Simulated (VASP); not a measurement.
# Charges projected on sites in VASP: time against k mesh

VASP 6.6.1. In each row only this setting changes. Both runs of a row used the same kind of processor and as many cores (2) on a shared host; rows can differ in both.

| Material | Functional | Atoms | k mesh, loosest | Irreducible k points | Time (s) | k mesh, tightest | Irreducible k points | Time (s) | Ratio |
|---|---|---|---|---|---|---|---|---|---|
| Zr (P6_3/mmc) | PBEsol | 2 | 3 × 3 × 2 | 6 | 8.0 | 14 × 14 × 8 | 120 | 23 | 2.8 |
| CdTe (F-43m) | PBEsol | 2 | 3 × 3 × 3 | 4 | 12 | 10 × 10 × 10 | 47 | 24 | 1.9 |
| FeO (Fm-3m) | PBEsol | 2 | 4 × 4 × 4 | 8 | 12 | 11 × 11 × 11 | 56 | 26 | 2.2 |
| Si (Fd-3m) | r2SCAN | 2 | 3 × 3 × 3 | 4 | 10 | 12 × 12 × 12 | 72 | 30 | 3.0 |
| Ag (Fm-3m) | r2SCAN | 1 | 4 × 4 × 4 | 8 | 11 | 13 × 13 × 13 | 84 | 30 | 2.7 |
| GaSb (F-43m) | r2SCAN | 2 | 3 × 3 × 3 | 4 | 15 | 11 × 11 × 11 | 56 | 37 | 2.4 |
| MgO (Fm-3m) | r2SCAN | 2 | 4 × 4 × 4 | 8 | 17 | 11 × 11 × 11 | 56 | 44 | 2.6 |
| GaP (F-43m) | r2SCAN | 2 | 3 × 3 × 3 | 4 | 17 | 12 × 12 × 12 | 72 | 52 | 3.1 |
| GaN (F-43m) | r2SCAN | 2 | 4 × 4 × 4 | 8 | 37 | 11 × 11 × 11 | 56 | 118 | 3.2 |

The tightest run takes 1.9 to 3.2 times as long as the loosest, 2.7 times in the median. These times include fixed costs, such as the start and steps that the setting doesn't touch.
